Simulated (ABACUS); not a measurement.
# SiC (Moissanite 3C) (F-43m) in ABACUS: a series of runs, part 2 of 2

ABACUS 3.10.1.

## 3. Band structure, SOGGA

INPUT

```
INPUT_PARAMETERS
suffix              SiC
calculation         nscf
basis_type          pw
pseudo_dir          ./
symmetry            -1
dft_functional      GGA_X_SOGGA+GGA_C_PBE
ecutwfc             82.0
pseudo_rcut         10
nspin               1
nbands              14
ks_solver           dav
smearing_method     fd
smearing_sigma      0.00367493
scf_thr             1e-08
scf_nmax            100
mixing_type         broyden
mixing_beta         0.7
init_chg            file
pw_diag_thr         1e-07
out_band            1
kpar                4
```

STRU

```
ATOMIC_SPECIES
Si 28.0850 Si.upf
C 12.0110 C.upf

LATTICE_CONSTANT
1.8897261246

LATTICE_VECTORS
3.0815713500 0.0000000000 0.0000000000
1.5407856750 2.6687190727 0.0000000000
1.5407856750 0.8895730242 2.5160924712

ATOMIC_POSITIONS
Direct

Si
0.0
1
0.0000000000 0.0000000000 0.0000000000 1 1 1

C
0.0
1
0.7500000000 0.7500000000 0.7500000000 1 1 1
```

KPT

```
K_POINTS
12
Line
0.00000000 0.00000000 0.00000000 10 // G
0.50000000 0.00000000 0.50000000 10 // X
0.50000000 0.25000000 0.75000000 10 // W
0.37500000 0.37500000 0.75000000 10 // K
0.00000000 0.00000000 0.00000000 10 // G
0.50000000 0.50000000 0.50000000 10 // L
0.62500000 0.25000000 0.62500000 10 // U
0.50000000 0.25000000 0.75000000 10 // W
0.50000000 0.50000000 0.50000000 10 // L
0.37500000 0.37500000 0.75000000 1 // K
0.62500000 0.25000000 0.62500000 10 // U
0.50000000 0.00000000 0.50000000 1 // X
```

Potentials or basis: PseudoDojo NC SR 0.4 PBEsol stringent, plane waves.

The run is started by

```
OMP_NUM_THREADS=1 mpirun -np 4 abacus > log
```

running log:

```text
ABACUS v3.10.1

               Atomic-orbital Based Ab-initio Computation at UStc

 ------------------------------------------------------------------------------------

 READING GENERAL INFORMATION
                           global_out_dir = OUT.SiC/
                           global_in_card = INPUT
                               pseudo_dir = ./
                              orbital_dir =
                                    DSIZE = 4
                                    GSIZE = 1

 READING UNITCELL INFORMATION
                                    ntype = 2
                  lattice constant (Bohr) = 1.88973
              lattice constant (Angstrom) = 1

 READING ATOM TYPE 1
                               atom label = Si
                      L=0, number of zeta = 1
                      L=1, number of zeta = 1
                      L=2, number of zeta = 1
             number of atom for this type = 1

 READING ATOM TYPE 2
                               atom label = C
                      L=0, number of zeta = 1
                      L=1, number of zeta = 1
                      L=2, number of zeta = 1
             number of atom for this type = 1

                        TOTAL ATOM NUMBER = 2
DIRECT COORDINATES
    atom                   x                   y                   z     mag                  vx                  vy                  vz
taud_Si1            0.0000000000        0.0000000000        0.0000000000  0.0000        0.0000000000        0.0000000000        0.0000000000
taud_C1            0.7500000000        0.7500000000        0.7500000000  0.0000        0.0000000000        0.0000000000        0.0000000000

                          Volume (Bohr^3) = 139.636
                             Volume (A^3) = 20.6919

[... 210 lines left out ...]
----------------------------------------------------------
     Energy           Rydberg                 eV
----------------------------------------------------------
 E_KohnSham     -20.4912749112       -278.7980980766
 E_KS(sigma->0) -20.4912748600       -278.7980973807
 E_Harris       -20.4912749112       -278.7980980766
 E_band         2.0345403691         27.6813418314
 E_one_elec     5.6181390189         76.4387028131
 E_Hartree      2.2657160779         30.8266487101
 E_xc           -7.4439081200        -101.2795658206
 E_Ewald        -20.9312217857       -284.7838823874
 E_entropy(-TS) -0.0000001023        -0.0000013918
 E_descf        0.0000000000         0.0000000000
 E_exx          0.0000000000         0.0000000000
 E_Fermi        0.7391628701         10.0568267839
----------------------------------------------------------

 charge density convergence is achieved
 final etot is -278.79809808 eV
 EFERMI = 10.056826784 eV

 STATE ENERGY(eV) AND OCCUPATIONS    NSPIN == 1
 1/26 kpoint (Cartesian) = 0.0000 0.0000 0.0000 (1807 pws)
       1       -6.01349      0.0196078
       2        9.45845      0.0196077
       3        9.45845      0.0196077
       4        9.45845      0.0196077
       5        15.5657    2.77183e-50
       6        16.6496    1.06666e-59
       7        16.6496    1.06665e-59
       8        16.6496    1.06663e-59
       9        23.8815        0.00000
      10        23.8815        0.00000
      11        25.5767        0.00000
      12        26.4857        0.00000
      13        26.4857        0.00000
      14        26.4857        0.00000
[... 66 lines left out ...]
       1       -4.40499      0.0196078
       2        6.09693      0.0196078
       3        7.48923      0.0196078
       4        7.48923      0.0196078
       5        13.3276    7.63540e-31
       6        15.6264    8.24146e-51
       7        19.9347    3.11974e-88
       8        19.9347    3.11974e-88
       9        20.8202        0.00000
      10        25.6798        0.00000
      11        29.7078        0.00000
      12        29.7078        0.00000
      13        30.5353        0.00000
      14        30.9319        0.00000

[... levels at 20 further k points ...]

 --------------------------------------------
 !FINAL_ETOT_IS -278.7980980765724 eV
 --------------------------------------------

 Output bands in file: OUT.SiC/BANDS_1.dat
```

Hardware: 4 MPI ranks of AMD EPYC 7R13 (Zen 3), shared host.

Results:

* Band gap along the path: 1.14 eV, indirect (least direct gap 4.38 eV)

Levels at the corners of the path, in eV from the Fermi level:
| point | band 2 | band 3 | band 4 | band 5 | band 6 | band 7 |
| --- | --- | --- | --- | --- | --- | --- |
| Γ | -0.57 | -0.57 | -0.57 | 5.53 | 6.62 | 6.62 |
| X | -8.45 | -3.81 | -3.81 | 0.56 | 3.56 | 13.30 |
| W | -7.65 | -5.67 | -5.38 | 4.48 | 8.72 | 8.81 |
| K | -7.91 | -6.24 | -3.21 | 2.33 | 7.05 | 11.14 |
| Γ | -0.57 | -0.57 | -0.57 | 5.53 | 6.62 | 6.62 |
| L | -9.23 | -1.64 | -1.64 | 4.74 | 6.51 | 6.51 |
| U | -7.91 | -6.24 | -3.21 | 2.33 | 7.05 | 11.14 |
| W | -7.65 | -5.67 | -5.38 | 4.48 | 8.72 | 8.81 |
| L | -9.23 | -1.64 | -1.64 | 4.74 | 6.51 | 6.51 |
| K | -7.91 | -6.24 | -3.21 | 2.33 | 7.05 | 11.14 |
| U | -7.91 | -6.24 | -3.21 | 2.33 | 7.05 | 11.14 |
| X | -8.45 | -3.81 | -3.81 | 0.56 | 3.56 | 13.30 |

Caveat: the density is read from an earlier self-consistent run, whose mesh may be coarse.

## 4. Band structure, PBE

INPUT

```
INPUT_PARAMETERS
suffix              SiC
calculation         nscf
basis_type          lcao
pseudo_dir          ./
orbital_dir         ./
symmetry            -1
dft_functional      pbe
ecutwfc             100.0
pseudo_rcut         10
nspin               1
nbands              14
ks_solver           scalapack_gvx
smearing_method     fd
smearing_sigma      0.00367493
scf_thr             1e-07
scf_nmax            100
mixing_type         broyden
mixing_beta         0.7
init_chg            file
out_band            1
```

STRU

```
ATOMIC_SPECIES
Si 28.0850 Si.upf
C 12.0110 C.upf

NUMERICAL_ORBITAL
Si_confined-atom_7au_2s2p1d.orb
C_confined-atom_6au_2s2p1d.orb

LATTICE_CONSTANT
1.8897261246

LATTICE_VECTORS
0.0000000000 2.1790000000 2.1790000000
2.1790000000 0.0000000000 2.1790000000
2.1790000000 2.1790000000 0.0000000000

ATOMIC_POSITIONS
Direct

Si
0.0
1
0.0000000000 0.0000000000 0.0000000000 1 1 1

C
0.0
1
0.7500000000 0.7500000000 0.7500000000 1 1 1
```

KPT is that of step 3.

Potentials or basis: PseudoDojo NC SR 0.4.1 PBE standard, DZP LCAO (the cutoffs set its grid).

The run is started by

```
OMP_NUM_THREADS=1 mpirun -np 4 abacus > log
```

running log:

```text
ABACUS v3.10.1

               Atomic-orbital Based Ab-initio Computation at UStc

 ------------------------------------------------------------------------------------

 READING GENERAL INFORMATION
                           global_out_dir = OUT.SiC/
                           global_in_card = INPUT
                               pseudo_dir = ./
                              orbital_dir = ./
                                    DSIZE = 4
                                    GSIZE = 1

 READING UNITCELL INFORMATION
                                    ntype = 2
                  lattice constant (Bohr) = 1.88973
              lattice constant (Angstrom) = 1

 READING ATOM TYPE 1
                               atom label = Si
                      L=0, number of zeta = 2
                      L=1, number of zeta = 2
                      L=2, number of zeta = 1
             number of atom for this type = 1

 READING ATOM TYPE 2
                               atom label = C
                      L=0, number of zeta = 2
                      L=1, number of zeta = 2
                      L=2, number of zeta = 1
             number of atom for this type = 1

                        TOTAL ATOM NUMBER = 2
DIRECT COORDINATES
    atom                   x                   y                   z     mag                  vx                  vy                  vz
taud_Si1            0.0000000000        0.0000000000        0.0000000000  0.0000        0.0000000000        0.0000000000        0.0000000000
taud_C1            0.7500000000        0.7500000000        0.7500000000  0.0000        0.0000000000        0.0000000000        0.0000000000

[... 185 lines left out ...]

 LCAO ALGORITHM --------------- ION=   1  ELEC=   1--------------------------------
[... levels at 102 k points of this process ...]

 Density error is 0.00000000000
----------------------------------------------------------
     Energy           Rydberg                 eV
----------------------------------------------------------
 E_KohnSham     -20.5486573093       -279.5788256564
 E_KS(sigma->0) -20.5486573033       -279.5788255737
 E_Harris       -20.5486573093       -279.5788256564
 E_band         2.0810821022         28.3145745959
 E_one_elec     5.6279773121         76.5725596596
 E_Hartree      2.3026481456         31.3291352700
 E_xc           -7.5480609855        -102.6966382536
 E_Ewald        -20.9312217695       -284.7838821670
 E_entropy(-TS) -0.0000000122        -0.0000001654
 E_descf        0.0000000000         0.0000000000
 E_exx          0.0000000000         0.0000000000
 E_Fermi        0.7516508766         10.2267348289
----------------------------------------------------------

 charge density convergence is achieved
 final etot is -279.57882566 eV
 EFERMI = 10.226734829 eV

 STATE ENERGY(eV) AND OCCUPATIONS    NSPIN == 1
 1/102 kpoint (Cartesian) = 0.0000 0.0000 0.0000 (600 pws)
       1       -5.83353      0.0196078
       2        9.51160      0.0196078
       3        9.51160      0.0196078
       4        9.51160      0.0196078
       5        16.6814    1.69177e-58
       6        16.7840    2.17219e-59
       7        16.7840    2.17219e-59
       8        16.7840    2.17219e-59
       9        24.1095        0.00000
      10        24.1095        0.00000
      11        26.9244        0.00000
      12        29.0143        0.00000
      13        29.0143        0.00000
      14        29.0143        0.00000
[... 66 lines left out ...]
       1       -4.28713      0.0196078
       2        6.18123      0.0196078
       3        7.55802      0.0196078
       4        7.55802      0.0196078
       5        13.6171    6.98077e-32
       6        16.1384    8.78846e-54
       7        20.1457    1.37118e-88
       8        20.1457    1.37118e-88
       9        21.6010        0.00000
      10        25.9123        0.00000
      11        31.3169        0.00000
      12        31.6601        0.00000
      13        31.6601        0.00000
      14        34.9176        0.00000

[... levels at 96 further k points ...]

 --------------------------------------------
 !FINAL_ETOT_IS -279.5788256564223 eV
 --------------------------------------------

 Output bands in file: OUT.SiC/BANDS_1.dat
```

What came out:

- Band gap along the path: 1.37 eV, indirect (least direct gap 4.58 eV)

Levels at the corners of the path, in eV from the Fermi level:
```
point  band 2  band 3  band 4  band 5  band 6  band 7
    Γ   -0.76   -0.76   -0.76    6.41    6.52    6.52
    X   -8.62   -3.97   -3.97    0.61    3.57   13.34
    W   -7.83   -5.78   -5.47    4.48    8.80    8.83
    K   -8.08   -6.34   -3.37    2.37    7.09   11.17
    Γ   -0.76   -0.76   -0.76    6.41    6.52    6.52
    L   -9.34   -1.83   -1.83    4.76    6.46    6.46
    U   -8.08   -6.34   -3.37    2.37    7.09   11.17
    W   -7.83   -5.78   -5.47    4.48    8.80    8.83
    L   -9.34   -1.83   -1.83    4.76    6.46    6.46
    K   -8.08   -6.34   -3.37    2.37    7.09   11.17
    U   -8.08   -6.34   -3.37    2.37    7.09   11.17
    X   -8.62   -3.97   -3.97    0.61    3.57   13.34
```

Caveat: the atomic orbitals were generated for these runs and aren't a published set; the density is read from an earlier self-consistent run, whose mesh may be coarse; the basis of atomic orbitals isn't converged, which shifts pressures, moduli and gaps.

## 5. How close it comes

Step 2. A measured gap of SiC is 2.4 eV (indirect; quoted in “Insight into the structural, elastic and electronic properties of a new orthorhombic 6O-SiC polytype”, 2020, pmc:7200658); the calculated 2.17 eV misses it by -0.23 eV. The value is that of TASK, without temperature or zero-point motion.

Step 3. Measured gap of SiC: 2.4 eV (indirect; quoted in “Insight into the structural, elastic and electronic properties of a new orthorhombic 6O-SiC polytype”, 2020, pmc:7200658). This calculation gives 1.14 eV (-1.26 eV). So large a miss can be the level of theory's own, or it may mean another phase, state or a wrong row. The value is that of SOGGA, without temperature or zero-point motion.

Step 4. Against the measured gap of SiC, 2.4 eV (indirect; quoted in “Insight into the structural, elastic and electronic properties of a new orthorhombic 6O-SiC polytype”, 2020, pmc:7200658), the calculated 1.37 eV is off by -1.03 eV. The value is that of PBE in an atomic basis (PseudoDojo NC SR 0.4.1 PBE standard, DZP LCAO (the cutoffs set its grid)), whose error adds to the functional's,, without temperature or zero-point motion. Semilocal functionals fall short of measured gaps as a rule.
